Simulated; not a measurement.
**ScPd3 under strain**

Level of theory: DFT PBEsol, scalar-relativistic, plane waves, PAW. Run with 420 eV cutoff, 14×14×14 k-mesh, Gaussian smearing of 0.10 eV, no spin polarisation.

The relaxed crystal:

```
CELL_PARAMETERS angstrom
3.94288 0.00000 0.00000
0.00000 3.94288 0.00000
0.00000 0.00000 3.94288
ATOMIC_POSITIONS crystal
Sc 0.00000 0.00000 0.00000
Pd 0.00000 0.50000 0.50000
Pd 0.50000 0.00000 0.50000
Pd 0.50000 0.50000 0.00000
```

Deformation: all cell vectors scaled alike, the atoms relaxed, all within the symmetry that the strain leaves. Energies are extrapolated to zero smearing. On this cell's mesh the reference holds a stress of up to 0.10 GPa.

Give the structure at +4.0 %.

```
CELL_PARAMETERS angstrom
4.10060 0.00000 0.00000
0.00000 4.10060 0.00000
0.00000 0.00000 4.10060
ATOMIC_POSITIONS crystal
Sc 0.00000 0.00000 0.00000
Pd 0.00000 0.50000 0.50000
Pd 0.50000 0.00000 0.50000
Pd 0.50000 0.50000 0.00000
```
Space group Pm-3m (221), 100.4 meV/atom over the relaxed crystal.

Time and hardware: 7 of the runs behind this (PBEsol single point; inputs of 4 atoms) needed 6.3 to 8 s of wall time each (median 7.4 s), on one thread of Intel Xeon Platinum 8488C (Sapphire Rapids). The hosts were shared, so the times are rough. The program was a development build.
